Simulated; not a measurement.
Runs of the program on Hf. The structure is hexagonal, space group P6/mmm (No. 191). Conventional cell: a = 4.962 Å, b = 4.962 Å, c = 3.086 Å, α = 90.00°, β = 90.00°, γ = 120.00°. Hf (site symmetry 6/mmm) is surrounded by 14 Hf at 3.09 to 3.25 Å. Hf (site symmetry -6m2) has 11 Hf at 2.87 to 3.25 Å as nearest neighbours. This isn't the form of Hf at room conditions, which is hcp.

| level | potentials or basis | spin | k mesh | cutoff (eV) | mesh quality | pressure (GPa) |
| --- | --- | --- | --- | --- | --- | --- |
| r2SCAN | all-electron LAPW, scalar-relativistic | off | 6 × 6 × 9 | 247 | not flagged | (b) |
| PBEsol | all-electron LAPW, scalar-relativistic | off | 6 × 6 × 9 | 247 | not flagged | -2.7 |
| PBEsol | all-electron LAPW, scalar-relativistic | off | 4 × 4 × 7 | 247 | coarse | -3.0 |
| LDA | all-electron LAPW, scalar-relativistic | off | 6 × 6 × 9 | 247 | not flagged | (a) |
| PBEsol | all-electron LAPW, relativistic spinors | SOC, no magnetisation | 4 × 4 × 7 | 248 | coarse | -3.2 |

Alike in all rows: task band structure; cell as given; smearing fermi-dirac 0.05 eV; basis error allowed 0.002 eV/atom.

Question: Fill in the values left out.

Answer: (a) -6.6; (b) 0.7.

Caveats: some runs use coarse meshes; the k mesh is thin for a metal, which can move the energy by tens of meV per atom (some runs).

Not every run made on this cell is shown here.

Wall time of the runs with 3 atoms in the input: PBEsol band structure (2 runs), 19 to 34 s each; LDA band structure, 31 s; r2SCAN band structure, 36 s; PBEsol band structure with spin-orbit coupling, 3 min. They ran on 2 threads of Arm Neoverse V2 or Intel Xeon Platinum 8488C (Sapphire Rapids). This isn't a like-for-like benchmark. The hosts were shared, so the times are rough. The program was a development build.
